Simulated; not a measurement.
**What DFT gives for ZrAl$_{3}$**

```
Al Zr
1.0
     0.00000    4.06095    0.00000
     4.06095    0.00000    0.00000
     2.03047    2.03047   -8.77470
Al Zr
6 2
Direct
  0.50000 0.00000 0.00000
  0.00000 0.50000 0.00000
  0.75000 0.25000 0.50000
  0.25000 0.75000 0.50000
  0.37498 0.37498 0.25004
  0.62502 0.62502 0.74996
  0.11886 0.11886 0.76228
  0.88114 0.88114 0.23772
```

Method: PBE, no spin polarisation; PAW, plane waves to 420 eV, 9×9×9 Γ-centred mesh, fermi-dirac occupations (width 0.1 eV), atoms fixed.

- Charges: Bader charges in e: Zr +0.76, Al -0.30 to -0.21. In the mean Zr gives up most and Al takes most.
- Formation energy: -0.48 eV an atom against the elements' usual phases (free molecules for gases, crystals otherwise, with no correction for O₂ or N₂), so it is bound against them; other compounds may still compete. Relaxing would lower it.
- Stress: The pressure is -3.3 GPa (compression positive), so with the atoms held at these fractions the cell would first shrink.
- Forces: Nearly at rest: the largest force is 0.027 eV/Å.
- Electronic structure: It is a metal, with about 2.3 states/eV a cell as the mean within 0.25 eV of the Fermi level, mostly Zr d (57 %) and Al p (32 %).

Origin: a database entry at a rescaled volume.

Time and hardware: the run behind this (8 atoms in its input) needed 68 s of wall time on one thread (processor not recorded). The program was a development build.
